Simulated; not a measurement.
Task: band-curvature effective masses by finite differences of GaSe, space group R3m, with the program's Python interface. Give the script and its output. Use (first run): PBEsol, PAW, the default cutoff (420 eV here), 6×6×6 k-points, fixed occupations.

```
Ga Se
1.0
     1.88709    1.08951    8.70470
    -1.88709    1.08951    8.70470
     0.00000   -2.17902    8.70470
Ga Se
2 2
Direct
  0.95319 0.95319 0.95319
  0.04646 0.04646 0.04646
  0.24233 0.24233 0.24233
  0.42403 0.42403 0.42403
```

`gase_mass.py`
```python
'''Effective masses of GaSe by finite differences.'''

import warnings

import dft as az
import numpy as np
from pymatgen.core import Lattice, Structure
from pymatgen.io.ase import AseAtomsAdaptor


def main() -> None:
    warnings.simplefilter('ignore', az.DeckWarning)

    pmg_structure = Structure(
        Lattice([(1.88709, 1.089512, 8.704699), (-1.88709, 1.089512, 8.704699), (0.0, -2.179024, 8.704699)]),
        ['Ga', 'Ga', 'Se', 'Se'],
        [
            (0.953187, 0.953187, 0.953187),
            (0.04646, 0.04646, 0.04646),
            (0.242328, 0.242328, 0.242328),
            (0.424025, 0.424025, 0.424025),
        ],
    )
    cell = az.Crystal.from_ase(AseAtomsAdaptor.get_atoms(pmg_structure))

    setup = (
        cell.calculation()
        .functional(az.Functional.PBESOL)
        .pseudopotentials('paw')
        .kpoints(6)
        .occupations('fixed')
    )
    # find the band extrema among the mesh points first
    out = setup.band_table().run()
    data = out.report
    levels = np.array(data['eigenvalues_ev'])
    filled = round(data['n_electrons'] / 2)
    edges = {'top filled band': (filled - 1, levels[:, filled - 1].argmax()), 'lowest empty band': (filled, levels[:, filled].argmin())}
    gap = levels[:, filled].min() - levels[:, filled - 1].max()
    print(f'gap on the mesh {gap:.3f} eV')
    if gap <= 0.05:
        print('no gap: band-edge masses have no meaning here')
        edges = {}
    reciprocal = 2 * np.pi * np.linalg.inv(out.lattice.cell_ang).T
    step = 0.008  # 1/A

    # m/m_e = (hbar^2/m_e) / (d2E/dk2), with hbar^2/m_e = 7.61996 eV A^2
    pairs = [(0, 1), (0, 2), (1, 2)]
    moves = [sign * axis for axis in np.eye(3) for sign in (-1, 1)]
    moves += [s1 * np.eye(3)[i] + s2 * np.eye(3)[j] for i, j in pairs for s1 in (1, -1) for s2 in (1, -1)]
    for name, (band, index) in edges.items():
        together = int(np.sum(np.abs(levels[index] - levels[index, band]) < 2e-3))
        print(name, 'at k =', np.round(data['kpoints_frac'][index], 4), f'E = {levels[index, band]:.4f} eV, degeneracy {together}')
        centre = np.array(data['kpoints_frac'][index]) @ reciprocal
        points = [centre] + [centre + step * move for move in moves]
        table = setup.band_structure(points, intervals=1, cartesian=True).run().band_structure().channels[0].eigenvalues_ev
        if together > 1:
            level = np.flatnonzero(np.abs(levels[index] - levels[index, band]) < 2e-3)
            along = (table[1, level] + table[2, level] - 2 * table[0, level]) / step ** 2
            print('  degenerate level, no single mass tensor; masses of its branches along x:', np.round(7.61996 / along, 3), 'm_e')
            continue
        e = table[:, band]
        hessian = np.diag((e[1:7:2] + e[2:7:2] - 2 * e[0]) / step ** 2)
        for (i, j), (pp, pm, mp, mm) in zip(pairs, e[7:].reshape(3, 4)):
            hessian[i, j] = hessian[j, i] = (pp - pm - mp + mm) / (4 * step ** 2)
        curvatures, axes = np.linalg.eigh(hessian)
        slope = (e[2:7:2] - e[1:7:2]) / (2 * step)
        print('  slope (eV A):', np.round(slope, 3) + 0.0, '' if np.abs(slope).max() < 0.05 else '- no extremum here, so these are local curvatures and no band-edge masses')
        for curvature, axis in zip(curvatures, axes.T):
            print(f'  principal mass {7.61996 / curvature:8.3f} m_e along', np.round(axis, 2) + 0.0)


if __name__ == '__main__':
    main()
```

```console
$ python gase_mass.py
gap on the mesh 1.255 eV
top filled band at k = [-0.5 -0.5 -0.5] E = 5.7790 eV, degeneracy 1
  slope (eV A): [0. 0. 0.]
  principal mass   -0.166 m_e along [0. 0. 1.]
  principal mass    2.459 m_e along [0. 1. 0.]
  principal mass    2.433 m_e along [1. 0. 0.]
lowest empty band at k = [-0.5 -0.5 -0.5] E = 7.0339 eV, degeneracy 1
  slope (eV A): [0. 0. 0.]
  principal mass    0.210 m_e along [0. 0. 1.]
  principal mass    0.126 m_e along [ 0. -1.  0.]
  principal mass    0.126 m_e along [-1.  0.  0.]
```

Reading the output:
- Semilocal gaps usually lie well under measured ones.
- The computed bands are complete only to about 4.9 eV above the Fermi level.
- The structure comes from a database of computed cells and needn't be a stable or known phase.
- Gaps and levels are Kohn-Sham values on a finite set of k-points, without spin-orbit coupling.
- The masses are finite-difference curvatures at extrema found on a coarse mesh, which needn't be the true band edges; a step that is long against the gap makes them too heavy. Negative values are curvatures of valence bands (the hole mass is their size). Spin-orbit coupling is left out, and light masses scale with the Kohn-Sham gap.
- The whole script took 42 s on 1 thread of Arm Neoverse V1, on a shared host, peak memory 0.5 GiB.
